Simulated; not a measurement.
Input file of a DFT run on LaIr3B2 with the program:

```yaml
crystal:
  lattice:
    - [5.587571048, -0.0044561716, -0.0360053027]
    - [-2.7976446818, 4.8664517811, 0.0195726988]
    - [-0.0199998034, 0.0010070277, 3.0874106139]
  atoms:
    - { symbol: La, position: [0.0171146354, 0.0284160187, 0.0255476784] }
    - { symbol: B, position: [0.34990093, 0.6996420515, 0.0318050454] }
    - { symbol: B, position: [0.6484378298, 0.2975572184, -0.0341636301] }
    - { symbol: Ir, position: [0.4902992102, -0.0265972977, 0.509508335] }
    - { symbol: Ir, position: [0.4773549816, 0.4954888, 0.4633587667] }
    - { symbol: Ir, position: [0.016892413, 0.5054932091, 0.5039438046] }
basis:
  ecutwfc: 500
  ecutrho_ratio: 4
kpoints:
  mp_grid: { grid: [6, 6, 10] }
hamiltonian:
  xc: r2scan
scf:
  occupations: { method: gaussian, width: 0.05 }
output:
  forces: true
  stress: true
  eigenvalues: true
```

Launched as:
```sh
dft run input.yaml --threads 4 --pin off --max-ram 8192MiB --backend cpu --events-out ev --progress --plain --runs-dir out
```

The chain of runs began from a cell as deposited in COD, expanded in volume.

Task: About how long does the run take on 4 threads of Arm Neoverse V1, with other jobs on the host, and how much memory does it need?

Result: About 45 s, with a peak of 0.96 GiB.

Output, machine lines left out:

```
Pseudopotentials: kind: paw
Pseudopotential: La, paw, valence charge 11, recommended cutoff 500 eV (meta_gga), La.paw
Pseudopotential: B, paw, valence charge 3, recommended cutoff 500 eV (meta_gga), B.paw
Pseudopotential: Ir, paw, valence charge 17, recommended cutoff 500 eV (meta_gga), Ir.paw
Crystal: 6 atoms, lattice volume = 83.910 Å³
Basis set: ecut = 500 eV, 2143 PW (Γ), exchange–correlation on 180×180×96 points (64 copies of the dense FFT grid, shifted against one another)
Bands: 41, of which v1, the nominal top of the filled ones, is band 34 counted from 1 (33 counted from 0)
Symmetry: 1 space group operations
Space group: P1 (ITA 1), of the structure as read, at distance tolerance 4.4e-5 Å
k-points: 184 of 360 (time reversal used)
Initial density: superposition of atomic densities (neutral atoms: chi_scale 0, normalization atom), corrected by the library's trained network
Initial wavefunctions: pseudopotential atomic-orbital guess
Functional: x = r2scan, c = r2scan; τ floored in thin density (d = 2e-4 eV/Å³)
```

```
SCF iter   1: F=—  HF=-42426.827350 eV  |F-HF|=—  |Δ(HF+E_count)|=         —  Δρ=1.64e-2  dr2=3.94e-1  dr2_τ=3.69e-1
SCF iter   2: F=—  HF=-42426.971217 eV  |F-HF|=—  |Δ(HF+E_count)|=   1.44e-1  Δρ=6.68e-3  dr2=5.47e-2  dr2_τ=1.11e-2
SCF iter   3: F=—  HF=-42426.972003 eV  |F-HF|=—  |Δ(HF+E_count)|=   7.87e-4  Δρ=2.92e-3  dr2=9.72e-3  dr2_τ=3.31e-4
SCF iter   4: F=—  HF=-42426.972045 eV  |F-HF|=—  |Δ(HF+E_count)|=   4.15e-5  Δρ=6.17e-4  dr2=4.63e-4  dr2_τ=1.93e-5
SCF iter   5: F=—  HF=-42426.972097 eV  |F-HF|=—  |Δ(HF+E_count)|=   5.21e-5  Δρ=2.70e-4  dr2=1.03e-4  dr2_τ=1.85e-5
SCF iter   6: F=—  HF=-42426.972097 eV  |F-HF|=—  |Δ(HF+E_count)|=   1.38e-7  Δρ=1.62e-4  dr2=3.44e-5  dr2_τ=7.91e-6
SCF iter   7: F=—  HF=-42426.972091 eV  |F-HF|=—  |Δ(HF+E_count)|=   5.21e-6  Δρ=6.41e-5  dr2=4.84e-6  dr2_τ=7.65e-8
SCF iter   8: F=—  HF=-42426.972091 eV  |F-HF|=—  |Δ(HF+E_count)|=   7.63e-9  Δρ=2.10e-5  dr2=6.33e-7  dr2_τ=7.40e-8
SCF iter   9: F=-42426.972091 eV  HF=-42426.972091 eV  |F-HF|=2.67e-9  |Δ(HF+E_count)|=   2.00e-8  Δρ=3.86e-6  dr2=1.24e-8  dr2_τ=2.97e-9
```

```
SCF 1 converged in 9 iterations: F = -42426.972091 eV  dr2 = 1.24e-8
SCF converged after 9 iterations
Free energy (F): -42426.972091 eV
E sigma→0 (E₀):  -42426.971219 eV
Entropy (-TS):   -0.001744 eV (-0.291 meV/atom)
Fermi energy:    19.618590 eV
--- Forces (eV/Å), atoms counted from 1 ---
  atom   1  La    -0.18611992    -1.23522657    -0.50535233
  atom   2  B     -0.37532528    -2.20793369    -2.28716389
  atom   3  B     -0.02154652     2.08395858     0.99318965
  atom   4  Ir     0.02023613     3.59011588     0.67023728
  atom   5  Ir     3.76855926    -0.98177484     0.92375258
  atom   6  Ir    -3.20579089    -1.24914070     0.20536092
--- Stress (GPa, compression-positive) ---
        4.203422       0.348541       2.009338
        0.348541       5.262902       2.538472
        2.009338       2.538472       8.320397
  P = ⅓ Tr σ = 5.9289 GPa (59.289 kbar)
--- Band table (eV; the first three rows and the last of 184) ---
  k-point 0: bands = ["-74.9789", "-74.8204", "-74.7734", "-31.7860", "-31.3537", "-31.2894", "-31.2650", "-31.0741", "-31.0184", "-30.9585", "-30.9175", "-30.7324", "-13.9979", "2.5908", "2.6237", "4.1227", "6.9815", "11.4368", "11.8513", "12.1925", "12.7000", "13.4906", "14.3402", "14.5422", "14.8491", "16.3674", "16.5273", "17.2425", "17.4477", "18.0314", "18.3759", "18.6000", "18.7289", "19.2239", "20.1110", "20.4310", "20.6927", "21.8337", "21.8965", "22.1051", "22.2082"]
  k-point 1: bands = ["-74.9785", "-74.8200", "-74.7730", "-31.7849", "-31.3562", "-31.2963", "-31.2660", "-31.0854", "-31.0289", "-30.9583", "-30.9165", "-30.7316", "-13.9505", "2.6302", "2.6633", "3.7276", "7.1691", "11.4256", "11.6753", "12.0405", "13.1958", "13.8025", "14.4904", "14.6817", "14.9825", "15.8208", "16.0889", "17.2863", "17.5066", "17.8385", "18.1547", "18.4940", "19.1699", "19.7443", "20.2015", "20.5523", "20.7134", "21.7139", "21.7841", "22.1286", "22.2094"]
  k-point 2: bands = ["-74.9774", "-74.8190", "-74.7720", "-31.7820", "-31.3694", "-31.3112", "-31.2652", "-31.1148", "-31.0569", "-30.9569", "-30.9137", "-30.7294", "-13.8228", "2.7320", "2.7639", "2.8149", "7.6930", "10.5732", "12.3050", "12.5480", "13.2496", "14.6120", "14.7537", "14.9744", "15.0680", "15.3555", "15.4233", "17.2563", "17.5198", "17.6329", "17.8392", "18.1394", "19.5296", "19.7125", "20.0406", "20.5703", "21.4576", "21.5300", "21.6841", "22.2853", "22.4803"]
  k-point 183: bands = ["-74.9741", "-74.8154", "-74.7708", "-31.7182", "-31.4289", "-31.3387", "-31.2476", "-31.1874", "-31.1336", "-30.9862", "-30.8963", "-30.7656", "-13.4642", "0.9021", "3.0538", "3.1009", "9.4993", "10.9477", "11.3956", "13.2969", "13.5589", "14.0634", "14.3621", "15.1469", "15.5253", "15.7468", "15.9994", "16.5439", "16.6538", "17.1026", "18.0082", "18.6506", "18.8604", "18.9184", "19.7941", "19.9583", "21.1422", "21.5404", "22.5105", "22.7854", "22.8143"]
```

In short (r²SCAN): pressure 5.9 GPa, gap on the mesh zero (metallic), largest force component 3.769 eV/Å.

Absolute energies hang on the potentials; compare differences alone.

Scalar-relativistic only: spin–orbit splittings of the heavy atoms' levels are missing.
